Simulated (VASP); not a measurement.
# Compounds in the zincblende structure: deformation potentials

PBEsol, deformation potentials by finite strains, VASP 6.6.1. Variation: hydrostatic, xx deformation; Step (strain; for the hydrostatic kind the relative change of volume): 0.01; Strains: hydrostatic, xx. Cutoff, mesh and other numerical settings are chosen for each system.

| System | Gap deformation potential per relative change of volume (eV) | The same for the direct gap at Gamma per relative change of volume (eV) |
|---|---|---|
| AlN | -0.47 | -8.76 |
| SiC | 0.91 | -11.62 |
| GaAs | -7.47 | -7.47 |
| BeTe | 2.48 | 0.87 |
| CdTe | -2.96 | -2.96 |

Limits: Shifts of single edges take the deepest core levels as the reference, which a strain moves a little too; spin-orbit coupling is left out, which matters most with heavy elements.

## Input for SiC

INCAR.step1:
```
PREC = Accurate
ENCUT = 520
EDIFF = 1E-8
LREAL = False
LASPH = True
LWAVE = False
LCHARG = False
ALGO = Normal
NELM = 100
ISMEAR = 0
SIGMA = 0.01
EFERMI = MIDGAP
GGA = PS
IBRION = 2
ISIF = 3
NSW = 60
EDIFFG = -0.001
```

INCAR.step2, as INCAR.step1 but for:
```
- IBRION = 2
- ISIF = 3
- NSW = 60
- EDIFFG = -0.001
+ ISYM = 0
+ NBANDS = 12
```

INCAR.step3, as INCAR.step2 but for:
```
- ISYM = 0
+ ICORELEVEL = 1
```

INCAR.step5, as INCAR.step3 but for:
```
- ICORELEVEL = 1
- NBANDS = 12
+ IBRION = 2
+ ISIF = 2
+ NSW = 40
+ EDIFFG = -0.001
```

KPOINTS.step1:
```
k-points
0
Gamma
  12 12 12
```

KPOINTS.step2:
```
k-points
0
Gamma
  14 14 14
```

KPOINTS.step3:
```
k-points
0
Gamma
  9 9 9
```

KPOINTS_OPT:
```
Gamma, valence top, conduction bottom
5
Reciprocal
 0.0000000000  0.0000000000  0.0000000000 1
 0.0000000000  0.0000000000  0.0000000000 1
 0.5000000000  0.5000000000  0.0000000000 1
 0.0000000000  0.5000000000  0.5000000000 1
 0.5000000000  0.0000000000  0.5000000000 1
```

POSCAR.step1:
```
SiC
1.0
    0.0000000000      2.1790000000      2.1790000000
    2.1790000000      0.0000000000      2.1790000000
    2.1790000000      2.1790000000      0.0000000000
Si C
1 1
Direct
    0.0000000000      0.0000000000      0.0000000000
    0.7500000000      0.7500000000      0.7500000000
```

POSCAR.step2:
```
Si C
 1.0000000000000000
     0.0000000000000000    2.1795348249276998    2.1795348249276998
     2.1795348249276998    0.0000000000000000    2.1795348249276998
     2.1795348249276998    2.1795348249276998    0.0000000000000000
 Si  C
   1   1
Direct
  0.0000000000000000  0.0000000000000000 -0.0000000000000000
  0.7500000000000000  0.7500000000000000  0.7500000000000000
```

POSCAR.step3:
```
Si C
 1.0000000000000000
     0.0000000000000000    2.1722818039286977    2.1722818039286977
     2.1722818039286977    0.0000000000000000    2.1722818039286977
     2.1722818039286977    2.1722818039286977    0.0000000000000000
 Si  C
   1   1
Direct
  0.0000000000000000  0.0000000000000000 -0.0000000000000000
  0.7500000000000000  0.7500000000000000  0.7500000000000000
```

POSCAR.step4:
```
Si C
 1.0000000000000000
     0.0000000000000000    2.1868120630027348    2.1868120630027348
     2.1868120630027348    0.0000000000000000    2.1868120630027348
     2.1868120630027348    2.1868120630027348    0.0000000000000000
 Si  C
   1   1
Direct
  0.0000000000000000  0.0000000000000000 -0.0000000000000000
  0.7500000000000001  0.7500000000000001  0.7500000000000000
```

POSCAR.step5:
```
Si C
 1.0000000000000000
     0.0000000000000000    2.1795348249276998    2.1795348249276998
     2.1577394766784228    0.0000000000000000    2.1795348249276998
     2.1577394766784228    2.1795348249276998    0.0000000000000000
 Si  C
   1   1
Direct
  0.0000000000000000  0.0000000000000000  0.0000000000000000
  0.7500000000000001  0.7499999999999999  0.7499999999999999
```

POSCAR.step6:
```
Si C
   1.00000000000000
     0.0000000000000000    2.1795348249276998    2.1795348249276998
     2.1577394766784228    0.0000000000000000    2.1795348249276998
     2.1577394766784228    2.1795348249276998    0.0000000000000000
  Si              C
     1     1
Direct
     0.0000000000000000    0.0000000000000000    0.0000000000000000
     0.7500000000000000    0.7500000000000000    0.7500000000000000
```

POSCAR.step7:
```
Si C
 1.0000000000000000
     0.0000000000000000    2.1795348249276998    2.1795348249276998
     2.2013301731769768    0.0000000000000000    2.1795348249276998
     2.2013301731769768    2.1795348249276998    0.0000000000000000
 Si  C
   1   1
Direct
  0.0000000000000000  0.0000000000000000 -0.0000000000000000
  0.7499999999999998  0.7499999999999999  0.7500000000000002
```

POSCAR.step8:
```
Si C
   1.00000000000000
     0.0000000000000000    2.1795348249276998    2.1795348249276998
     2.2013301731769768    0.0000000000000000    2.1795348249276998
     2.2013301731769768    2.1795348249276998    0.0000000000000000
  Si              C
     1     1
Direct
     0.0000000000000000    0.0000000000000000    0.0000000000000000
     0.7500000000000000    0.7500000000000000    0.7500000000000000
```

Commands (each step's output is kept before the next begins):
```
cat potpaw_PBE.64/Si/POTCAR potpaw_PBE.64/C/POTCAR > POTCAR
cp INCAR.step1 INCAR
cp KPOINTS.step1 KPOINTS
cp POSCAR.step1 POSCAR
mpirun -np 2 vasp_std > vasp.out
cp CONTCAR POSCAR
cp INCAR.step2 INCAR
cp KPOINTS.step2 KPOINTS
cp POSCAR.step2 POSCAR
mpirun -np 2 vasp_std > vasp.out
cp INCAR.step3 INCAR
cp KPOINTS.step3 KPOINTS
cp POSCAR.step3 POSCAR
mpirun -np 2 vasp_std > vasp.out
cp POSCAR.step4 POSCAR
mpirun -np 2 vasp_std > vasp.out
cp INCAR.step5 INCAR
cp POSCAR.step5 POSCAR
mpirun -np 2 vasp_std > vasp.out
cp INCAR.step3 INCAR
cp POSCAR.step6 POSCAR
mpirun -np 2 vasp_std > vasp.out
cp INCAR.step5 INCAR
cp POSCAR.step7 POSCAR
mpirun -np 2 vasp_std > vasp.out
cp INCAR.step3 INCAR
cp POSCAR.step8 POSCAR
mpirun -np 2 vasp_std > vasp.out
```

Timing: 5 timed runs behind this (inputs of 2 atoms) took 62 s to 5.2 min of wall time each (median 2.7 min), on 2 MPI ranks of Intel Xeon 6975P-C (Granite Rapids) or Intel Xeon Platinum 8375C (Ice Lake). The hosts were shared with other jobs, which can slow a run.
